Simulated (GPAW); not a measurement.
Runs of GPAW 26.7.0 on BaTaO3. The structure is cubic, space group Pm-3m (No. 221). The conventional cell has a = 4.131 Å, b = 4.131 Å, c = 4.131 Å, α = 90.00°, β = 90.00°, γ = 90.00°. Ta (site symmetry m-3m) has 6 O at 2.07 Å as nearest neighbours. Ba (site symmetry m-3m) has 12 O at 2.92 Å as nearest neighbours. Around O (site symmetry 4/mmm) lie 2 Ta at 2.07 Å. The cell comes from a database or a generator and needn't be the stable form of this composition.

```tsv
level	U	pressure (GPa)
PBEsol	-	-7.0
PBEsol+U	Ta d U = 3 eV	(b)
PBEsol+U	Ta d U = 2 eV	-5.5
PBEsol+U	Ta d U = 4 eV	-3.8
PBEsol+U	Ta d U = 8 eV	(a)
```

Alike in all rows: task band structure; potentials or basis PAW data sets generated in the run's folder for this functional, pw; no spin polarisation; cell as given; k mesh 7 × 7 × 7; cutoff (eV) 800; smearing fermi-dirac 0.05 eV.

Task: Fill in the values left out.

Result: (a) 0.1; (b) -4.6.

Caveats: an odd number of electrons without spin polarisation forces a metal; a magnetic or distorted state may lie lower; U without spin polarisation on a metal has little footing (some runs).

Wall times with 5 atoms in the input: PBEsol band structure, 3.2 min; PBEsol+U band structure (4 runs), 3.8 to 4.7 min each. They ran on one thread of Intel Xeon Platinum 8488C (Sapphire Rapids). Each time covers all that its run computed. The hosts were shared with other jobs, which can slow a run.
